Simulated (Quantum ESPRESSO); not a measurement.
# Bi2O3 (P-3m1) in Quantum ESPRESSO: reference runs

How does Bi2O3 come out in PBE? The cell is run as given and disturbed.

Program: Quantum ESPRESSO 7.5. These are calculated values, not measurements. Logs are shortened: lines on timing, memory, paths and dates and some standing lists are left out, and cuts for length are marked.

### Step 1. Starting point

It takes space group P-3m1 (No. 164, trigonal). Conventional cell: a = 3.854 Å, b = 3.854 Å, c = 5.927 Å, α = 90.00°, β = 90.00°, γ = 120.00°. Bi (site symmetry 3m) is surrounded by 4 O at 2.30 to 2.34 Å. Around O (site symmetry -3m) lie 6 Bi at 2.65 Å. O (site symmetry 3m) is surrounded by 4 Bi at 2.30 to 2.34 Å.

Measurements of this composition are mostly on another form, of space group No. 14.

### Step 2. Single point, PBE

pw.in

```
&CONTROL
  calculation = 'scf'
  prefix = 'pwscf'
  outdir = './tmp'
  pseudo_dir = './pseudo'
  tprnfor = .true.
  tstress = .true.
  disk_io = 'nowf'
/
&SYSTEM
  ibrav = 0
  nat = 5
  ntyp = 2
  ecutwfc = 55
  ecutrho = 440
  nbnd = 33
  occupations = 'smearing'
  smearing = 'fd'
  degauss = 0.00367493
/
&ELECTRONS
  conv_thr = 1d-09
  electron_maxstep = 120
  mixing_beta = 0.5
/
ATOMIC_SPECIES
Bi   208.9804 Bi_pbe_v1.uspp.F.UPF
O     15.9990 O.pbe-n-kjpaw_psl.0.1.UPF
CELL_PARAMETERS angstrom
   3.8535231672    0.0000000000    0.0000000000
  -1.9267615836    3.3372489569    0.0000000000
   0.0000000000    0.0000000000    5.9272598622
ATOMIC_POSITIONS crystal
Bi     0.3333333333    0.6666666667    0.2435176500
Bi     0.6666666667    0.3333333333    0.7564823500
O      0.0000000000    0.0000000000    0.0000000000
O      0.3333333333    0.6666666667    0.6315187100
O      0.6666666667    0.3333333333    0.3684812900
K_POINTS automatic
8 8 5 0 0 0
```

Potentials or basis: SSSP 1.3 efficiency PBE.

On the command line:

```sh
OMP_NUM_THREADS=1 pw.x -in pw.in > pw.out
```

pw.out:

```text
This program is part of the open-source Quantum ESPRESSO suite
     for quantum simulation of materials; please cite
         "P. Giannozzi et al., J. Phys.:Condens. Matter 21 395502 (2009);
         "P. Giannozzi et al., J. Phys.:Condens. Matter 29 465901 (2017);
         "P. Giannozzi et al., J. Chem. Phys. 152 154105 (2020);
     in publications or presentations arising from this work. More details at

     file O.pbe-n-kjpaw_psl.0.1.UPF: wavefunction(s)  2P renormalized
     Message from routine setup:
     using ibrav=0 with symmetry is DISCOURAGED, use correct ibrav instead

     G-vector sticks info
     --------------------
     sticks:   dense  smooth     PW     G-vecs:    dense   smooth      PW
     Sum        1615     805    241                80301    28385    4469

     Using Slab Decomposition

     bravais-lattice index     =            0
     lattice parameter (alat)  =       7.2821  a.u.
     unit-cell volume          =     514.3955 (a.u.)^3
     number of atoms/cell      =            5
     number of atomic types    =            2
     number of electrons       =        48.00
     number of Kohn-Sham states=           33
     kinetic-energy cutoff     =      55.0000  Ry
     charge density cutoff     =     440.0000  Ry
     scf convergence threshold =      1.0E-09
     mixing beta               =       0.5000
     number of iterations used =            8  plain     mixing
     Exchange-correlation= SLA  PW   PBX  PBC
                           (   1   4   3   4   0   0   0)

     celldm(1)=   7.282103  celldm(2)=   0.000000  celldm(3)=   0.000000
     celldm(4)=   0.000000  celldm(5)=   0.000000  celldm(6)=   0.000000

     crystal axes: (cart. coord. in units of alat)
               a(1) = (   1.000000   0.000000   0.000000 )
               a(2) = (  -0.500000   0.866025   0.000000 )
               a(3) = (   0.000000   0.000000   1.538140 )

     reciprocal axes: (cart. coord. in units 2 pi/alat)
               b(1) = (  1.000000  0.577350 -0.000000 )
               b(2) = (  0.000000  1.154701  0.000000 )
               b(3) = (  0.000000 -0.000000  0.650136 )

     PseudoPot. # 1 for Bi read from file:
     Bi_pbe_v1.uspp.F.UPF
     Pseudo is Ultrasoft + core correction, Zval = 15.0
     Generated by new atomic code, or converted to UPF format
     Using radial grid of  899 points,  6 beta functions with:
                l(1) =   0
                l(2) =   0
                l(3) =   1
                l(4) =   1
                l(5) =   2
                l(6) =   2
     Q(r) pseudized with  6 coefficients,  rinner =    1.000   1.000   1.000
                                                       1.000   1.000

     PseudoPot. # 2 for O  read from file:
     O.pbe-n-kjpaw_psl.0.1.UPF
     Pseudo is Projector augmented-wave + core cor, Zval =  6.0
     Generated using "atomic" code by A. Dal Corso  v.5.0.99 svn rev. 10869
     Shape of augmentation charge: BESSEL
     Using radial grid of 1095 points,  4 beta functions with:
                l(1) =   0
                l(2) =   0
                l(3) =   1
                l(4) =   1
     Q(r) pseudized with 0 coefficients

     atomic species   valence    mass     pseudopotential
     Bi               15.00   208.98040     Bi( 1.00)
     O                 6.00    15.99900     O ( 1.00)

     12 Sym. Ops., with inversion, found

   Cartesian axes

     site n.     atom                  positions (alat units)
         1        Bi     tau(   1) = (  -0.0000000   0.5773503   0.3745643  )
         2        Bi     tau(   2) = (   0.5000000   0.2886751   1.1635761  )
         3        O      tau(   3) = (   0.0000000   0.0000000   0.0000000  )
         4        O      tau(   4) = (  -0.0000000   0.5773503   0.9713645  )
         5        O      tau(   5) = (   0.5000000   0.2886751   0.5667760  )

     number of k points=    40  Fermi-Dirac smearing, width (Ry)=  0.0037
                       cart. coord. in units 2pi/alat
        k(    1) = (   0.0000000   0.0000000   0.0000000), wk =   0.0062500
        k(    2) = (   0.0000000   0.0000000   0.1300271), wk =   0.0125000
        k(    3) = (   0.0000000   0.0000000   0.2600543), wk =   0.0125000
        k(    4) = (   0.0000000   0.1443376   0.0000000), wk =   0.0375000
        k(    5) = (   0.0000000   0.1443376   0.1300271), wk =   0.0375000
        k(    6) = (   0.0000000   0.1443376   0.2600543), wk =   0.0375000
[... 32 lines left out ...]
        k(   39) = (  -0.1250000   0.5051815  -0.1300271), wk =   0.0750000
        k(   40) = (  -0.1250000   0.5051815  -0.2600543), wk =   0.0750000

     Dense  grid:    80301 G-vectors     FFT dimensions: (  50,  50,  75)

     Smooth grid:    28385 G-vectors     FFT dimensions: (  36,  36,  54)

     Check: negative core charge=   -0.000002

     Initial potential from superposition of free atoms

     starting charge      45.9999, renormalised to      48.0000

     negative rho (up, down):  8.650E-02 0.000E+00
     Starting wfcs are   30 randomized atomic wfcs +    3 random wfcs

     Self-consistent Calculation

     iteration #  1     ecut=    55.00 Ry     beta= 0.50
     Davidson diagonalization with overlap
     ethr =  1.00E-02,  avg # of iterations =  6.5

     negative rho (up, down):  7.953E-02 0.000E+00

     total energy              =    -495.03581025 Ry
     estimated scf accuracy    <       1.45733135 Ry

     iteration #  2     ecut=    55.00 Ry     beta= 0.50
     Davidson diagonalization with overlap
     ethr =  3.04E-03,  avg # of iterations =  2.0

     negative rho (up, down):  8.074E-02 0.000E+00

     total energy              =    -495.31780534 Ry
     estimated scf accuracy    <       0.94824068 Ry
[... 16 lines left out ...]
     total energy              =    -495.51667666 Ry
     estimated scf accuracy    <       0.05456814 Ry

     iteration #  5     ecut=    55.00 Ry     beta= 0.50
     Davidson diagonalization with overlap
     ethr =  1.14E-04,  avg # of iterations =  1.9

     negative rho (up, down):  8.069E-02 0.000E+00

     total energy              =    -495.52430292 Ry
     estimated scf accuracy    <       0.00112926 Ry

     iteration #  6     ecut=    55.00 Ry     beta= 0.50
     Davidson diagonalization with overlap
     c_bands:  1 eigenvalues not converged
     ethr =  2.35E-06,  avg # of iterations =  8.4

     negative rho (up, down):  8.074E-02 0.000E+00

     total energy              =    -495.52452154 Ry
     estimated scf accuracy    <       0.00010075 Ry

     iteration #  7     ecut=    55.00 Ry     beta= 0.50
     Davidson diagonalization with overlap
     ethr =  2.10E-07,  avg # of iterations =  3.2

     negative rho (up, down):  8.081E-02 0.000E+00

     total energy              =    -495.52453771 Ry
     estimated scf accuracy    <       0.00000596 Ry

     iteration #  8     ecut=    55.00 Ry     beta= 0.50
     Davidson diagonalization with overlap
     ethr =  1.24E-08,  avg # of iterations =  3.7
[... 15 lines left out ...]
     iteration # 10     ecut=    55.00 Ry     beta= 0.50
     Davidson diagonalization with overlap
     ethr =  3.94E-11,  avg # of iterations =  4.2

     negative rho (up, down):  8.084E-02 0.000E+00

     total energy              =    -495.52454013 Ry
     estimated scf accuracy    <       0.00000002 Ry

     iteration # 11     ecut=    55.00 Ry     beta= 0.50
     Davidson diagonalization with overlap
     ethr =  3.23E-11,  avg # of iterations =  2.0

     negative rho (up, down):  8.084E-02 0.000E+00

     End of self-consistent calculation

          k = 0.0000 0.0000 0.0000 (  3561 PWs)   bands (ev):

   -11.3044 -11.1710 -11.1642 -11.1642 -11.1597 -11.1597 -11.1427 -11.1427
   -11.0765 -11.0765  -7.8346  -5.7578  -5.2633   1.5592   3.4011   6.8643
     7.4483   7.4483   8.7951   8.7951   9.2908   9.2908   9.3942  11.0417
    13.7207  15.6741  15.6741  16.0694  16.0694  16.9966  20.5804  22.2723
    22.2809

          k = 0.0000 0.0000 0.1300 (  3549 PWs)   bands (ev):

   -11.2996 -11.1724 -11.1720 -11.1720 -11.1615 -11.1615 -11.1302 -11.1302
   -11.0795 -11.0795  -7.7885  -5.9464  -5.1557   1.6358   3.3813   6.9410
     7.4653   7.4653   8.7784   8.7784   9.3073   9.3073   9.5120  11.0135
    13.3721  15.0596  15.0596  16.6081  16.7618  16.7618  21.0181  22.3233
    22.5294

          k = 0.0000 0.0000 0.2601 (  3554 PWs)   bands (ev):
[... 65 lines left out ...]
   -11.3597 -11.2547 -11.1793 -11.1619 -11.1407 -11.1354 -11.1062 -11.0999
   -11.0950 -11.0773  -6.8451  -5.8943  -4.9280   0.7260   2.0790   5.8853
     6.4630   7.7844   8.1079   8.3517   9.0643   9.5732   9.7959  11.2300
    14.0422  15.0483  16.1340  16.8270  17.2361  17.4252  20.4542  21.3569
    23.9865

          k = 0.0000 0.4330 0.2601 (  3544 PWs)   bands (ev):

   -11.3474 -11.2655 -11.1887 -11.1590 -11.1445 -11.1122 -11.1114 -11.0983
   -11.0908 -11.0883  -6.8100  -5.9241  -4.9609   0.5957   2.1508   6.3534
     6.6809   7.6549   7.7116   8.0981   9.5098   9.7334   9.9869  11.0395
    13.0363  15.3714  15.8566  16.7317  17.2390  17.4191  20.6575  21.5122
    24.5275

          k = 0.0000-0.5774 0.0000 (  3562 PWs)   bands (ev):

   -11.3739 -11.2730 -11.1839 -11.1725 -11.1433 -11.1179 -11.0993 -11.0991
   -11.0924 -11.0641  -6.5757  -5.9751  -4.8979   1.1555   1.2812   5.5854
     6.2000   7.6421   8.3305   8.5639   8.8235   9.4208   9.7552  11.4364
    14.3157  15.6697  16.6523  16.7484  16.9279  17.7435  19.2146  22.2103
    23.0655

          k = 0.0000-0.5774 0.1300 (  3538 PWs)   bands (ev):

   -11.3654 -11.2834 -11.1836 -11.1636 -11.1468 -11.1264 -11.1009 -11.0924
   -11.0829 -11.0714  -6.5791  -5.9512  -4.9263   0.7781   1.6078   5.8310
     6.3056   7.5143   8.0490   8.4993   9.1881   9.5844   9.7765  11.2806
    13.6882  15.8595  16.3243  16.7520  17.0293  17.6827  19.6990  21.6914
    24.2201

          k = 0.0000-0.5774 0.2601 (  3542 PWs)   bands (ev):

   -11.3451 -11.3043 -11.1909 -11.1627 -11.1414 -11.1119 -11.1030 -11.0921
   -11.0834 -11.0783  -6.5842  -5.9102  -4.9749   0.5004   1.8008   6.2862
     6.5434   7.5517   7.6066   8.1048   9.7692   9.7717   9.9536  11.0074
    12.7558  15.8034  16.1317  16.9350  16.9561  17.5418  20.4969  21.4915
    24.5769

          k = 0.1250 0.2165 0.0000 (  3561 PWs)   bands (ev):

   -11.3197 -11.2160 -11.1629 -11.1578 -11.1488 -11.1418 -11.1345 -11.1299
   -11.1037 -11.0720  -7.4726  -5.7156  -5.1191   1.2564   2.6611   6.2292
     6.9016   7.3783   8.4947   9.0209   9.2779   9.6100  10.0534  10.4079
    14.0530  15.0701  15.5672  16.4010  16.4900  17.5706  21.2887  21.3189
    23.6995

          k = 0.1250 0.2165 0.1300 (  3557 PWs)   bands (ev):

   -11.3176 -11.2095 -11.1726 -11.1590 -11.1478 -11.1426 -11.1321 -11.1240
   -11.1017 -11.0776  -7.4299  -5.8403  -5.0667   1.2380   2.7215   6.3831
     6.8908   7.4733   8.4537   8.8619   9.3418   9.4590  10.1874  10.4660
    13.9410  14.5135  15.7393  15.8873  17.0631  17.7380  20.4607  22.0809
    23.3790
[... 139 lines left out ...]
   -11.3442 -11.2779 -11.1826 -11.1607 -11.1460 -11.1261 -11.1118 -11.1037
   -11.0870 -11.0690  -6.8847  -5.7918  -5.0041   1.0351   1.6902   6.0140
     6.4233   7.2508   8.1839   8.9192   9.5431   9.5654   9.7611  10.7778
    13.6191  15.5982  16.2187  16.3014  17.1583  17.7650  19.5445  22.1565
    23.8424

          k = 0.0000 0.4330-0.2601 (  3544 PWs)   bands (ev):

   -11.3338 -11.2842 -11.1917 -11.1577 -11.1404 -11.1223 -11.1063 -11.1014
   -11.0862 -11.0816  -6.8378  -5.8576  -5.0076   0.7226   1.9791   6.5148
     6.6416   7.1141   7.7686   8.6226   9.7331   9.8712   9.9629  10.6389
    12.9231  15.3702  16.1217  16.4253  17.0333  17.7277  20.0933  22.0447
    24.1446

          k =-0.1250 0.3608-0.1300 (  3546 PWs)   bands (ev):

   -11.3294 -11.2607 -11.1767 -11.1656 -11.1413 -11.1286 -11.1236 -11.1127
   -11.0919 -11.0747  -7.0311  -5.7802  -5.0172   1.0354   1.9826   6.0435
     6.5285   7.2708   8.2171   8.6448   9.5887   9.7696  10.0303  10.6435
    13.9020  14.9964  15.9411  16.2385  17.2567  17.7265  19.8650  22.4101
    22.8496

          k =-0.1250 0.3608-0.2601 (  3535 PWs)   bands (ev):

   -11.3286 -11.2503 -11.1862 -11.1523 -11.1454 -11.1338 -11.1235 -11.1037
   -11.0977 -11.0799  -6.9687  -5.8925  -4.9972   0.8581   2.1404   6.2874
     6.8480   7.3727   7.8341   8.8869   9.1613   9.7748  10.0850  10.7354
    13.6055  14.6806  15.8663  16.1278  17.2092  17.8467  20.0940  22.4740
    23.0324

          k =-0.1250 0.5052-0.1300 (  3532 PWs)   bands (ev):

   -11.3451 -11.2882 -11.1829 -11.1678 -11.1437 -11.1225 -11.1115 -11.0995
   -11.0831 -11.0744  -6.6122  -5.8866  -4.9576   0.9191   1.4732   5.8130
     6.2900   7.1649   8.0519   8.5258   9.5084   9.6807   9.9988  11.1113
    13.8611  15.9200  16.0530  16.6296  16.9433  17.6170  19.6090  22.2080
    23.1365

          k =-0.1250 0.5052-0.2601 (  3537 PWs)   bands (ev):

   -11.3320 -11.2980 -11.1852 -11.1574 -11.1483 -11.1192 -11.1084 -11.1012
   -11.0887 -11.0771  -6.5925  -5.8953  -4.9790   0.6251   1.6607   5.8836
     6.8819   7.4073   7.7232   8.4718   9.2339   9.8441  10.0928  10.9363
    13.3297  15.5937  16.2146  16.3849  16.9625  17.6625  20.3466  21.9045
    23.4820

     the Fermi energy is    12.0874 ev

!    total energy              =    -495.52454013 Ry
     estimated scf accuracy    <          1.8E-10 Ry
     smearing contrib. (-TS)   =      -0.00000001 Ry
     internal energy E=F+TS    =    -495.52454013 Ry

     The total energy is F=E-TS. E is the sum of the following terms:
     one-electron contribution =     -88.30592337 Ry
     hartree contribution      =      80.81228363 Ry
     xc contribution           =    -151.69565949 Ry
     ewald contribution        =    -307.75720936 Ry
     one-center paw contrib.   =     -28.57803153 Ry

     convergence has been achieved in  11 iterations

     negative rho (up, down):  8.084E-02 0.000E+00

     Forces acting on atoms (cartesian axes, Ry/au):

     atom    1 type  1   force =     0.00000000    0.00000000   -0.00736071
     atom    2 type  1   force =     0.00000000    0.00000000    0.00736071
     atom    3 type  2   force =     0.00000000    0.00000000    0.00000000
     atom    4 type  2   force =     0.00000000    0.00000000    0.00181966
     atom    5 type  2   force =    -0.00000000    0.00000000   -0.00181966

     Total force =     0.010723     Total SCF correction =     0.000040

     Computing stress (Cartesian axis) and pressure

     negative rho (up, down):  8.084E-02 0.000E+00
          total   stress  (Ry/bohr**3)                   (kbar)     P=       43.64
   0.00028855   0.00000000   0.00000000           42.45        0.00        0.00
   0.00000000   0.00028855   0.00000000            0.00       42.45        0.00
   0.00000000   0.00000000   0.00031285            0.00        0.00       46.02

=------------------------------------------------------------------------------=
   JOB DONE.
=------------------------------------------------------------------------------=
```

Wall time 1.7 min (1 thread of Arm Neoverse V1, shared host); peak memory 0.38 GiB.

Results:

| Item | Value |
| --- | --- |
| Free energy | -6741.9548 eV |
| Pressure | 4.4 GPa |
| Largest force | 0.189 eV/Å |
| Band gap on the k mesh | 1.32 eV, indirect (least direct gap 1.75 eV) |

Forces in eV/Å, atoms in the order of the input:
```
Bi   0.000  0.000 -0.189
Bi   0.000  0.000  0.189
O    0.000  0.000  0.000
O    0.000  0.000  0.047
O    0.000  0.000 -0.047
```

Caveat: spin-orbit coupling is left out, which as a rule narrows the gap of such compounds by several tenths of an eV; an odd mesh through Γ misses points on the zone boundary, where band edges often lie. As with any semilocal functional, this PBE gap is likely too small.

### Step 3. Single point, PBE (atoms moved at random, drawn with an rms of 0.05 Å)

Edit pw.in of step 2 so:

```diff
@@ -33,7 +33,7 @@
 ATOMIC_POSITIONS crystal
-Bi     0.3333333333    0.6666666667    0.2435176500
-Bi     0.6666666667    0.3333333333    0.7564823500
-O      0.0000000000    0.0000000000    0.0000000000
-O      0.3333333333    0.6666666667    0.6315187100
-O      0.6666666667    0.3333333333    0.3684812900
+Bi     0.3339870000    0.6654000000    0.2485580000
+Bi     0.6690390000    0.3295020000    0.7604340000
+O      0.0033370000    0.0100190000   -0.0083250000
+O      0.3275170000    0.6584720000    0.6377700000
+O      0.6558420000    0.3216540000    0.3678050000
 K_POINTS automatic
```

Potentials or basis: SSSP 1.3 efficiency PBE.

On the command line:

```sh
OMP_NUM_THREADS=1 pw.x -in pw.in > pw.out
```

Wall time 6.6 min (1 thread of Arm Neoverse V1, shared host); peak memory 0.6 GiB.

The run converged. Its results:

```
Free energy            : -6741.9307 eV
Pressure               : 4.6 GPa
Largest force          : 0.387 eV/Å
Band gap on the k mesh : 1.30 eV, indirect (least direct gap 1.74 eV)
```

Forces in eV/Å, atoms in the order of the input:
```
Bi  -0.045 -0.163 -0.218
Bi  -0.065 -0.088  0.295
O   -0.059 -0.196  0.268
O    0.049  0.172 -0.344
O    0.120  0.275 -0.001
```

Stress tensor (GPa, compression positive):
```
 4.52 -0.10 -0.05
-0.10  4.96  0.09
-0.05  0.09  4.41
```

Levels at points of the mesh, in eV from the valence-band top:
| k point | band 20 | band 21 | band 22 | band 23 | band 24 | band 25 | band 26 | band 27 | band 28 | band 29 |
| --- | --- | --- | --- | --- | --- | --- | --- | --- | --- | --- |
| (0.00, 0.00, 0.00) | -2.71 | -2.17 | -2.13 | -2.02 | -0.48 | 2.28 | 4.09 | 4.26 | 4.65 | 4.73 |
| (0.00, -0.50, 0.00) | -2.88 | -2.62 | -2.01 | -1.71 | -0.01 | 2.85 | 4.19 | 5.19 | 5.23 | 5.47 |
| (0.50, -0.50, 0.00) | -2.89 | -2.61 | -1.98 | -1.71 | 0.00 | 2.81 | 4.18 | 5.17 | 5.30 | 5.50 |
| (-0.50, 0.00, 0.00) | -2.89 | -2.64 | -1.98 | -1.72 | -0.01 | 2.81 | 4.23 | 5.16 | 5.32 | 5.46 |

Caveat: spin-orbit coupling is left out, which as a rule narrows the gap of such compounds by several tenths of an eV; an odd mesh through Γ misses points on the zone boundary, where band edges often lie.
